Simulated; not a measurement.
HgS, 2 atoms in the cell. The structure is cubic, space group F-43m (No. 216). Conventional cell: a = 5.852 Å, b = 5.852 Å, c = 5.852 Å, α = 90.00°, β = 90.00°, γ = 90.00°. Hg (site symmetry -43m) is surrounded by 4 S at 2.53 Å. Around S (site symmetry -43m) lie 4 Hg at 2.53 Å. Measurements of this composition are mostly on another form, of space group No. 152.

```yaml
Program: an electronic-structure code
Task: single point
Functional: PBE
Potentials_or_basis: all-electron LAPW, scalar-relativistic
Cutoff: 249 eV (chosen from the basis error)
Basis_error_allowed: 0.001 eV/atom
k_mesh: 8 × 8 × 8
Occupations: gaussian, width 0.029 eV
Spin: no spin polarisation
```

Potentials or basis: all-electron LAPW, scalar-relativistic.

Command:

```sh
$ dft run input.yaml --threads 1 --pin off --max-ram 3072MiB --backend cpu --events-out ev --progress --plain --runs-dir out
```

Hardware: 1 thread of Arm Neoverse V2, with other jobs on the host.

Estimate the wall time of this run.

It took 16 s on 1 thread of Arm Neoverse V2, on a shared host, peak memory 0.29 GiB. Counts: scf iterations 7, plane waves 459, k points 29, bands 35.
